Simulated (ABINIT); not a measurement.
YN in ABINIT: the effect of functional

The system is YN.

```xyz
2
Lattice="0.0000 2.6480 2.6480 2.6480 0.0000 2.6480 2.6480 2.6480 0.0000" Properties=species:S:1:pos:R:3 pbc="T T T"
Y     0.0000    0.0000    0.0000
N     1.3240    1.3240    1.3240
```

The cell comes from a database or a generator and needn't be the stable form of this composition.

Alike in all runs:

| Item | Value |
| --- | --- |
| Program | ABINIT 10.8.3 (patched build) |
| Task | single point |
| Potentials or basis | JTH PAW PBE v2.0 |
| Cutoff | 844 eV |
| k mesh | 9 × 9 × 9 |
| Occupations | fermi-dirac, width 0.05 eV |
| Spin | no spin polarisation |

| functional | gap on the mesh (eV) | pressure (GPa) |
| --- | --- | --- |
| LDA | 2.02 | -7.1 |
| PBEsol | 2.00 | -4.5 |
| RPBE | 2.20 | 1.1 |
| BLYP | 2.32 | 2.2 |
| AM05 | ? | ? |
| r2SCAN | 2.46 | 1.0 |
| SCAN | 2.44 | 0.6 |
| revPBE | 2.17 | 0.5 |
| PW91 | 2.11 | -1.5 |
| WC | 1.99 | -4.4 |

Problem. What does the run with functional AM05 give?

Solution. gap on the mesh 2.09 eV; pressure -4.2 GPa.

Caveats: the PAW data sets were made with another functional, which shifts forces and pressure a little; an odd mesh through Γ misses points on the zone boundary, where band edges often lie.

Runs at the PBE level aren't shown here.

Timing: 10 timed runs behind this (inputs of 2 atoms) took 26 to 87 s of wall time each (median 32 s), on one thread of Arm Neoverse V2. For example: LDA single point, 26 s; revPBE single point, 29 s; AM05 single point, 31 s; PBEsol single point, 33 s; PW91 single point, 35 s; SCAN single point, 87 s. This isn't a like-for-like benchmark. The hosts were shared, so the times are rough.
